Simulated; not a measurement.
CuO:

```xyz
4
Lattice="0.0000 -2.1166 -2.1166 -2.1166 0.0000 -2.1166 2.1166 2.1166 -4.2331" Properties=species:S:1:pos:R:3 pbc="T T T"
Cu    0.0233   -0.0336   -4.1419
Cu    0.0233    2.0829   -6.2584
O    -0.0233    0.0336   -6.4409
O    -0.0233    0.0336   -2.2078
```

The cell comes from a database or a generator and needn't be the stable form of this composition.

Base run:

* Program: an electronic-structure code
* Functional: r2SCAN
* Potentials or basis: built-in PAW
* Cutoff: 500 eV (not typed: the program's choice for these potentials)
* k mesh: 10 × 10 × 6
* Occupations: fermi-dirac, width 0.05 eV
* Spin: no spin polarisation

Its results: band gap on the k mesh none (metal or under the smearing width); pressure -2.0 GPa; largest force 1.214 eV/Å.

Q: The run is repeated on the same cell with these changes: functional from r2SCAN to PBE; cutoff from 500 eV (not typed: the program's choice for these potentials) to 250 eV. What comes out?

A: Band gap on the k mesh none (metal or under the smearing width); pressure 3.4 GPa; largest force 1.077 eV/Å.

Caveats: the run has no spin polarisation; semilocal functionals often make such compounds metallic where correlation or magnetic order opens a gap, which also shifts bond lengths; forces of over 1 eV/Å show positions far from the minimum, so gaps and moduli don't describe the material at rest; the PAW data sets come from PBE, with cores solved anew for the run's functional, which leaves a small shift of forces and pressure (some runs); the pressure holds a Pulay correction of +199.5 GPa for the finite cutoff (some runs); the cutoff lies under the one recommended for these potentials (some runs).

Wall time of the runs with 4 atoms in the input: PBE single point, 12 s; r2SCAN band structure, 54 s. They ran on 2 threads of Arm Neoverse V1. Launch command: `dft run input.yaml --threads 2 --pin off --max-ram 5632MiB --backend cpu --events-out ev --progress --plain --runs-dir out`. This isn't a like-for-like benchmark. The hosts were shared with other jobs. The program was a development build.
